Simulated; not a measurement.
InGa₃N₄: moving N off its site

InGa₃N₄, P3m1, a = 3.306 Å, c = 10.825 Å (as given, not relaxed at this level: -10.2 GPa, forces to 0.15 eV/Å). The structure is a Materials Project entry; whether it is the stable form wasn't checked. The program: LDA, PAW, 420 eV, Γ-centred 12×12×4 mesh on 8 atoms, Gaussian smearing 0.05 eV; no spin polarisation.

```xyz
8
Lattice="3.3056 0.0000 0.0000 -1.6528 2.8627 0.0000 0.0000 0.0000 10.8252" Properties=species:S:1:pos:R:3 pbc="T T T"
In    0.0000    0.0000   10.8093
Ga    1.6528    0.9542    2.8090
Ga    1.6528    0.9542    7.9891
Ga    0.0000    0.0000    5.3934
N     1.6528    0.9542    0.8656
N     1.6528    0.9542    6.0184
N     0.0000    0.0000    3.4255
N     0.0000    0.0000    8.6079
```

Atom 7 (N) moves by x along the unit vector (0.000, -0.598, -0.802), with its periodic images; all else is held. y is the free energy of the cell over the start, F the force along the path summed over the moved atoms.

```
  x (Å) y (meV) F (eV/Å)
-0.2000        ?         ?
-0.1333    126.9      2.00
-0.0667     29.3      0.94
 0.0000      0.0     -0.06
 0.0333     10.3     -0.56
 0.0667     37.1     -1.05
 0.1000     80.4     -1.55
 0.1333    140.3     -2.05
 0.1667    217.6     -2.57
 0.2000    312.1     -3.11
```

Fit y = c1 x + c2 x² + c3 x³ to the energies of the other rows, give the force constant, and predict energy and force of the missing row.

Least squares on the rows shown. y = 51.123 x + 7522.2 x² + 81.130 x³. The force constant is 2 c2 = 15.0 eV/Å², for the cell as given, at -10.2 GPa (for all images moving together, not for a lone atom). The force −dy/dx at the missing row is 2.95 eV/Å (computed 3.13). At x = -0.2000 the fit asked for gives 290.0 meV. The run gave 297.6 meV, so the fit is 7.6 meV too low, 2.4 % of the span of the series, against an rms of 0.4 meV on the fitted rows. The row lies outside the fitted range. With a term in x⁴ added, a fit to the same known rows predicts 297.4 meV, so most of the miss is curvature that the known rows already hold.

Cost: 10 runs of about 8.5 core-minutes in all, on AMD EPYC 7R43 (Zen 3) (shared hosts).

The well is close to harmonic, and its slight lopsidedness comes mainly from the residual force at the starting site, not from cubic anharmonicity. The geometry explains this. The nitrogen sits in a tetrahedron of gallium, and positive x shortens one basal Ga–N bond while stretching the axial one by nearly the same amount; the other two bonds lie almost across the path. Reversing the displacement swaps the roles of the compressed and stretched bonds, so their odd anharmonic terms largely cancel. The even terms add instead, which probably accounts for the extra stiffness at the far negative end: short-range repulsion in whichever bond is compressed outweighs the softening of the stretched one. The small cubic coefficient therefore belongs to this direction and does not show that the individual Ga–N bonds are harmonic. The stiffness itself fits strong, polar covalent bonding. Because the periodic calculation imposes no macroscopic field, the curvature also lacks the depolarising contribution that would stiffen a longitudinal polar vibration.
